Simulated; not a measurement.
**Sensitivity of the gradients in NaTaGeO5 to the input**

Cell: a measured structure from the Crystallography Open Database (COD).

Space group P2_1/c (No. 14); a = 6.8380, b = 8.9300, c = 7.4140 Å, β = 114.80°.

| site | Wyckoff | site symmetry | x | y | z |
| --- | --- | --- | --- | --- | --- |
| Na | 4e | 1 | 0.2483 | 0.9221 | 0.2424 |
| Ta | 4e | 1 | 0.7482 | 0.7521 | 0.5040 |
| Ge | 4e | 1 | 0.2493 | 0.5673 | 0.2494 |
| O13 | 4e | 1 | 0.2506 | 0.1831 | 0.2488 |
| O17 | 4e | 1 | 0.4439 | 0.6889 | 0.4112 |
| O21 | 4e | 1 | 0.9472 | 0.1871 | 0.4133 |
| O25 | 4e | 1 | 0.3504 | 0.4554 | 0.1137 |
| O29 | 4e | 1 | 0.8477 | 0.9547 | 0.1121 |

One atom of each set is listed.

Reference run. Computed with an electronic-structure code: DFT, PBE, plane waves and PAW, scalar-relativistic, 420 eV cutoff, Γ-centred 4×3×3 k-points, Fermi–Dirac smearing 0.02 eV.

Problem. The input is changed as follows: `scf.convergence.dr2_threshold`: not typed → 1e-05; `scf.algorithm`: not typed → direct_min; `kpoints.mp_grid.grid`: [4, 3, 3] → [1, 1, 1]. What happens to V_zz (10²¹ V/m²) and η?

Solution. 

```
site  V_zz reference  η reference  V_zz changed  η changed
  Na            1.21         0.40          1.26       0.44
  Ta          -19.58         0.59         -28.0       0.39
  Ge           -1.88         0.76         -1.42       0.45
 O13           -0.84         0.86         -1.20       0.99
 O17            8.86         0.13          8.68       0.10
 O21            9.00         0.14          8.88       0.12
 O25            9.06         0.11          9.08       0.10
 O29            9.16         0.12          9.24       0.09
```

The largest change of V_zz along a kept axis is on Ta, from -19.58 to -28.0. In per cent, |V_zz| changes by +4 on Na, +43 on Ta, -24 on Ge, -2 to +1 on O (all sites that start above 0.5, bar those whose gradient vanishes or changes sign or whose main axis turns by over 40°). Where |V_zz| stays above 0.1 and the axes keep their order, η moves most on Ge, from 0.76 to 0.45. On O13 the largest principal value lies along another axis in the second run, so the two V_zz can't be compared directly. SCF iterations: 7 and 6. New warnings: force scf threshold loose, stress scf threshold loose. In the changed run the k-mesh is coarser than the standard one and the SCF threshold is loose, so its values aren't converged ones.

On the reference run: At this cell the PBE pressure is 5 GPa, so with PBE the cell would grow if it were relaxed. The largest force is 0.4 eV/Å, so the atoms aren't at the calculated equilibrium and relaxing them would move these values. Without spin–orbit coupling the gradients at and beside Ta can be off by some per cent, at some sites by more. With these PAW files V_zz is typically within 2 to 3 % of all-electron values, but misses above 10 % occur on Ta.

Of two timed runs behind this (inputs of 32 atoms), the shorter took 23 s of wall time and the longer 2 min, on one thread of Arm Neoverse V1. Launch command: `dft run input.yaml --threads 1 --pin off --max-ram 3072MiB --backend cpu --events-out ev --progress --plain --runs-dir out`. The hosts were shared, so the times are rough. The program was a development build.
